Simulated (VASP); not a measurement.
# AgI (F-43m) in VASP: further runs

The runs below take AgI through band structure, with PBE, LDA.

All numbers are computed with VASP 6.6.1; they aren't measurements. Logs are shortened: lines on timing, memory, paths and dates and some standing lists are left out, and cuts for length are marked.

### Step 1. Starting point

Symmetry: F-43m, No. 216, cubic system. Conventional cell: a = 6.473 Å, b = 6.473 Å, c = 6.473 Å, α = 90.00°, β = 90.00°, γ = 90.00°. I (site symmetry -43m) is surrounded by 4 Ag at 2.80 Å. Ag (site symmetry -43m) is surrounded by 4 I at 2.80 Å.

Measurements of this composition are mostly on another form, of space group No. 229.

### Step 2. Band structure, PBE, spin-orbit coupling, no magnetisation

File INCAR:

```
SYSTEM = AgI
PREC = Accurate ; ENCUT = 520
EDIFF = 1E-7 ; ISMEAR = 0
SIGMA = 0.02 ; LREAL = .False.
LASPH = .True. ; NELM = 60
ALGO = Normal ; ISIF = 2
LWAVE = .False. ; LCHARG = .False.
MAGMOM = 0 0 0 0 0 0 ; LORBIT = 11
LSORBIT = .True. ; GGA_COMPAT = .False.
LMAXMIX = 4 ; GGA = PE
KPAR = 2
```

File KPOINTS:

```
regular mesh
0
Gamma
  6 6 6
  0 0 0
```

File POSCAR:

```
AgI
1.0
    0.0000000000      3.2365000000      3.2365000000
    3.2365000000      0.0000000000      3.2365000000
    3.2365000000      3.2365000000      0.0000000000
I Ag
1 1
Direct
    0.7500000000      0.7500000000      0.7500000000
    0.0000000000      0.0000000000      0.0000000000
```

File KPOINTS_OPT:

```
path GXWKGLUWLK,UX
15
line-mode
reciprocal
 0.0000000000  0.0000000000  0.0000000000  G
 0.5000000000  0.0000000000  0.5000000000  X

 0.5000000000  0.0000000000  0.5000000000  X
 0.5000000000  0.2500000000  0.7500000000  W

 0.5000000000  0.2500000000  0.7500000000  W
 0.3750000000  0.3750000000  0.7500000000  K

 0.3750000000  0.3750000000  0.7500000000  K
 0.0000000000  0.0000000000  0.0000000000  G

 0.0000000000  0.0000000000  0.0000000000  G
 0.5000000000  0.5000000000  0.5000000000  L

 0.5000000000  0.5000000000  0.5000000000  L
 0.6250000000  0.2500000000  0.6250000000  U

 0.6250000000  0.2500000000  0.6250000000  U
 0.5000000000  0.2500000000  0.7500000000  W

 0.5000000000  0.2500000000  0.7500000000  W
 0.5000000000  0.5000000000  0.5000000000  L

 0.5000000000  0.5000000000  0.5000000000  L
 0.3750000000  0.3750000000  0.7500000000  K

 0.6250000000  0.2500000000  0.6250000000  U
 0.5000000000  0.0000000000  0.5000000000  X
```

Potentials or basis: VASP PAW PBE potentials, release 64 (I, Ag).

Command:

```bash
$ cat potpaw_PBE.64/I/POTCAR potpaw_PBE.64/Ag/POTCAR > POTCAR
$ mpirun -np 2 vasp_ncl > vasp.out
```

OUTCAR:

```text
SYSTEM = AgI
   PREC = Accurate
   ENCUT = 520
   EDIFF = 1E-7
   ISMEAR = 0
   LREAL = .False.
   LASPH = .True.
   NELM = 60
   ISIF = 2
   LORBIT = 11
   LSORBIT = .True.
   GGA = PE

 ion  position               nearest neighbor table
   1  0.750  0.750  0.750-   2 2.80   2 2.80   2 2.80   2 2.80
   2  0.000  0.000  0.000-   1 2.80   1 2.80   1 2.80   1 2.80

  LATTYP: Found a face centered cubic cell.
 ALAT       =     6.4730000000

  Lattice vectors:

 A1 = (   0.0000000000,   3.2365000000,   3.2365000000)
 A2 = (   3.2365000000,   0.0000000000,   3.2365000000)
 A3 = (   3.2365000000,   3.2365000000,   0.0000000000)

Analysis of symmetry for initial positions (statically):
=====================================================================
 Subroutine PRICEL returns:
 Original cell was already a primitive cell.

 Routine SETGRP: Setting up the symmetry group for a
 face centered cubic supercell.

 Subroutine GETGRP returns: Found 24 space group operations
 (whereof 24 operations were pure point group operations)
 out of a pool of 48 trial point group operations.

The static configuration has the point symmetry T_d .

Analysis of symmetry for dynamics (positions and initial velocities):
=====================================================================
 Subroutine PRICEL returns:
 Original cell was already a primitive cell.

 Routine SETGRP: Setting up the symmetry group for a
 face centered cubic supercell.

 Subroutine GETGRP returns: Found 24 space group operations
 (whereof 24 operations were pure point group operations)
 out of a pool of 48 trial point group operations.

The dynamic configuration has the point symmetry T_d .

Analysis of structural, dynamic, and magnetic symmetry:
=====================================================================
 Subroutine PRICEL returns:
 Original cell was already a primitive cell.

 Routine SETGRP: Setting up the symmetry group for a
 face centered cubic supercell.

 Subroutine GETGRP returns: Found 24 space group operations
 (whereof 24 operations were pure point group operations)
 out of a pool of 48 trial point group operations.

The overall configuration has the point symmetry T_d .

 Subroutine INISYM returns: Found 24 space group operations
 (whereof 24 operations are pure point group operations),
 and found     1 'primitive' translations

----------------------------------------------------------------------------------------

                                     Primitive cell

  volume of cell :      67.8042

  direct lattice vectors                    reciprocal lattice vectors
     0.000000000  3.236500000  3.236500000    -0.154487873  0.154487873  0.154487873
     3.236500000  0.000000000  3.236500000     0.154487873 -0.154487873  0.154487873
     3.236500000  3.236500000  0.000000000     0.154487873  0.154487873 -0.154487873

  length of vectors
     4.577102195  4.577102195  4.577102195     0.267580845  0.267580845  0.267580845

  position of ions in fractional coordinates (direct lattice)
     0.750000000  0.750000000  0.750000000
     0.000000000  0.000000000  0.000000000

  ion indices of the primitive-cell ions
   primitive index   ion index
                 1           1
                 2           2

----------------------------------------------------------------------------------------

 KPOINTS: regular mesh

Automatic generation of k-mesh.
 Grid dimensions read from file:
 generate k-points for:    6    6    6

 Generating k-lattice:

  Cartesian coordinates                     Fractional coordinates (reciprocal lattice)
[... 73 lines left out ...]
   EFERMI_NEDOS =   21; number of points for ismear=-14 and -15
   IALGO  =     38    algorithm
   IMIX   =      4    mixing-type and parameters
     AMIX     =   0.40;   BMIX     =  1.00
     AMIX_MAG =   1.60;   BMIX_MAG =  1.00
  volume/ion in A,a.u.               =      33.90       228.78
  Fermi-wavevector in a.u.,A,eV,Ry     =   1.052156  1.988286 15.062083  1.107032
  Thomas-Fermi vector in A             =   2.187227
   LORBIT       =     11    0 simple, 1 ext, 2 COOP (PROOUT), +10 PAW based schemes
   GGA     = PE    functional components
   LHFCALC =     F    Hartree Fock is set to
   AEXX    =    0.0000 exact exchange contribution
   IVDW    =     0    specifies the selected vdW correction
   LEPSILON=     F    determine dielectric tensor
   LRPA    =     F    only Hartree local field effects (RPA)
 Gauss-broadening in eV      SIGMA  =   0.02
  energy-cutoff  :      520.00
  volume of cell :       67.80
 maximum number of plane-waves:      3706
 NGX is ok and might be reduce to    36
   NGX = 17   NGY = 17   NGZ = 17

 number of electron      17.9999998 magnetization      -0.0000000     -0.0000000     -0.0000000

 number of electron      17.9999998 magnetization       0.0000000      0.0000000      0.0000000

 number of electron      17.9999998 magnetization      -0.0000000     -0.0000000      0.0000000

 number of electron      17.9999998 magnetization      -0.0000000      0.0000000      0.0000000

 Free energy of the ion-electron system (eV)
  ---------------------------------------------------
  ext. energy  EPLUGINS =         0.00000000
  ---------------------------------------------------
  free energy    TOTEN  =        -4.91275840 eV

  energy without entropy =       -4.91275840  energy(sigma->0) =       -4.91275840

 E-fermi :   3.5782     XC(G=0):  -8.4769

 val. band max:        3.4706163082   @ k =   0.0000   0.0000   0.0000
 cond. band min:       4.5872155044   @ k =   0.0000   0.0000   0.0000
 fundamental gap:      1.1165991962
 Fermi energy:         3.5781762143

 k-point     1 :       0.0000    0.0000    0.0000
  band No.  band energies     occupation
      1      -9.6094      1.00000
      2      -9.6094      1.00000
      3      -1.1624      1.00000
      4      -1.1624      1.00000
      5      -1.0548      1.00000
      6      -1.0548      1.00000
[... 627 lines left out ...]
     25      10.7034      0.00000
     26      10.7520      0.00000

------------------------ aborting loop because EDIFF is reached ----------------------------------------

  FORCE on cell =-STRESS in cart. coord.  units (eV):
  Direction    XX          YY          ZZ          XY          YZ          ZX
  --------------------------------------------------------------------------------------
  -------------------------------------------------------------------------------------
  Total        0.9266192      0.9266192      0.9266192      0.0000000     -0.0000000      0.0000000
  in kB       21.8955099     21.8955099     21.8955099      0.0000000     -0.0000000      0.0000000
  external PRESSURE =      21.8955099 kB  Pullay stress =       0.0000000 kB

 VOLUME and BASIS-vectors are now :
 -----------------------------------------------------------------------------
  energy-cutoff  :      520.00
  volume of cell :       67.80
      direct lattice vectors                 reciprocal lattice vectors
     0.000000000  3.236500000  3.236500000    -0.154487873  0.154487873  0.154487873
     3.236500000  0.000000000  3.236500000     0.154487873 -0.154487873  0.154487873
     3.236500000  3.236500000  0.000000000     0.154487873  0.154487873 -0.154487873

 POSITION                                       TOTAL-FORCE (eV/Angst)
 -----------------------------------------------------------------------------------
      4.85475      4.85475      4.85475        -0.000000      0.000000      0.000000
      0.00000      0.00000      0.00000         0.000000     -0.000000     -0.000000
 -----------------------------------------------------------------------------------
    total drift:                               -0.000000     -0.000000     -0.000000

  FREE ENERGIE OF THE ION-ELECTRON SYSTEM (eV)
  ---------------------------------------------------
  free  energy   TOTEN  =        -4.9127584047 eV

  energy  without entropy=       -4.9127584047  energy(sigma->0) =       -4.91275840

 Spin-Orbit-Coupling matrix elements

 Ion:    1  E_soc:     -0.2619584
 l=   1
     0.0000000    -0.0435441    -0.0435441
    -0.0435441     0.0000000    -0.0435441
    -0.0435441    -0.0435441     0.0000000
 l=   2
     0.0000000    -0.0000402     0.0000000    -0.0000402    -0.0000754
    -0.0000402     0.0000000    -0.0000566    -0.0000402    -0.0000189
     0.0000000    -0.0000566     0.0000000    -0.0000566     0.0000000
    -0.0000402    -0.0000402    -0.0000566     0.0000000    -0.0000189
    -0.0000754    -0.0000189     0.0000000    -0.0000189     0.0000000
 l=   3
     0.0000000     0.0000000     0.0000000     0.0000000     0.0000000     0.0000000     0.0000000
     0.0000000     0.0000000     0.0000000     0.0000000     0.0000000     0.0000000     0.0000000
     0.0000000     0.0000000     0.0000000     0.0000000     0.0000000     0.0000000     0.0000000
     0.0000000     0.0000000     0.0000000     0.0000000     0.0000000     0.0000000     0.0000000
     0.0000000     0.0000000     0.0000000     0.0000000     0.0000000     0.0000000     0.0000000
     0.0000000     0.0000000     0.0000000     0.0000000     0.0000000     0.0000000     0.0000000
     0.0000000     0.0000000     0.0000000     0.0000000     0.0000000     0.0000000     0.0000000

 Ion:    2  E_soc:     -0.0464459
 l=   1
     0.0000000    -0.0020197    -0.0020197
    -0.0020197     0.0000000    -0.0020197
    -0.0020197    -0.0020197     0.0000000
 l=   2
     0.0000000    -0.0011830     0.0000000    -0.0011830    -0.0045383
    -0.0011830     0.0000000    -0.0034037    -0.0011830    -0.0011346
     0.0000000    -0.0034037     0.0000000    -0.0034037     0.0000000
    -0.0011830    -0.0011830    -0.0034037     0.0000000    -0.0011346
    -0.0045383    -0.0011346     0.0000000    -0.0011346     0.0000000
 l=   3
     0.0000000     0.0000000     0.0000000     0.0000000     0.0000000     0.0000000     0.0000000
     0.0000000     0.0000000     0.0000000     0.0000000     0.0000000     0.0000000     0.0000000
     0.0000000     0.0000000     0.0000000     0.0000000     0.0000000     0.0000000     0.0000000
     0.0000000     0.0000000     0.0000000     0.0000000     0.0000000     0.0000000     0.0000000
     0.0000000     0.0000000     0.0000000     0.0000000     0.0000000     0.0000000     0.0000000
     0.0000000     0.0000000     0.0000000     0.0000000     0.0000000     0.0000000     0.0000000
     0.0000000     0.0000000     0.0000000     0.0000000     0.0000000     0.0000000     0.0000000

 total charge

# of ion       s       p       d       tot
------------------------------------------
    1        1.498   2.762   0.037   4.297
    2        0.310   0.232   9.294   9.836
--------------------------------------------------
tot          1.809   2.994   9.331  14.134

 magnetization (x)

# of ion       s       p       d       tot
------------------------------------------
    1        0.000   0.000  -0.000  -0.000
    2       -0.000   0.000  -0.000  -0.000
--------------------------------------------------
tot         -0.000   0.000  -0.000  -0.000

 magnetization (y)

# of ion       s       p       d       tot
------------------------------------------
    1        0.000   0.000  -0.000  -0.000
    2        0.000   0.000   0.000   0.000
--------------------------------------------------
tot          0.000   0.000   0.000   0.000

 magnetization (z)

# of ion       s       p       d       tot
------------------------------------------
    1        0.000  -0.000   0.000  -0.000
    2       -0.000  -0.000   0.000  -0.000
--------------------------------------------------
tot         -0.000  -0.000   0.000  -0.000
```

Wall time 4.8 min (2 MPI ranks of AMD EPYC 7R13 (Zen 3), shared host); peak memory 0.39 GiB.

Results:

```
Free energy                                           : -4.9128 eV
Pressure                                              : 2.2 GPa
Valence electrons inside the program's atomic spheres : I 4.30; Ag 9.84
```

### Step 3. Band structure, LDA, spin-orbit coupling, no magnetisation

INCAR, as its differences from that of step 2:

```diff
@@ -9,3 +9,2 @@
 LSORBIT = .True. ; GGA_COMPAT = .False.
-LMAXMIX = 4 ; GGA = PE
-KPAR = 2
+LMAXMIX = 4 ; KPAR = 2
```

KPOINTS is that of step 2.

POSCAR is that of step 2.

KPOINTS_OPT is that of step 2.

Potentials or basis: VASP PAW LDA potentials, release 64 (I, Ag).

Command:

```bash
$ cat potpaw_LDA.64/I/POTCAR potpaw_LDA.64/Ag/POTCAR > POTCAR
$ mpirun -np 2 vasp_ncl > vasp.out
```

Wall time 3.7 min (2 MPI ranks of AMD EPYC 7R13 (Zen 3), shared host); peak memory 0.36 GiB.

The run converged. Its results:

* Free energy: -6.2574 eV
* Pressure: -2.0 GPa
* Valence electrons inside the program's atomic spheres: I 4.28; Ag 9.84

### Step 4. The reference run

An earlier run on the cell as given: functional PBEsol; potentials or basis VASP PAW PBE potentials, release 64 (I, Ag); cutoff 520 eV; k mesh 7 × 7 × 7; occupations fermi-dirac, width 0.05 eV; no spin polarisation.

* Pressure: -0.4 GPa
* Band gap on the k mesh: 1.20 eV, direct

### Step 5. The runs side by side

```csv
task,level,potentials or basis,spin,k mesh,smearing,pressure (GPa)
band structure,PBE,"VASP PAW PBE potentials, release 64 (I, Ag)","SOC, no magnetisation",6 × 6 × 6,gaussian 0.02 eV,2.2
band structure,LDA,"VASP PAW LDA potentials, release 64 (I, Ag)","SOC, no magnetisation",6 × 6 × 6,gaussian 0.02 eV,-2.0
single point,PBEsol,"VASP PAW PBE potentials, release 64 (I, Ag)",off,7 × 7 × 7,fermi-dirac 0.05 eV,-0.4
```

Alike in all rows: cell as given; cutoff (eV) 520.

Caveats: the PAW data sets were made with another functional, which shifts forces and pressure a little (some runs); spin-orbit coupling is left out, which moves the levels of the heavy elements (some runs).

Absolute energies hang on the potentials; compare differences alone.
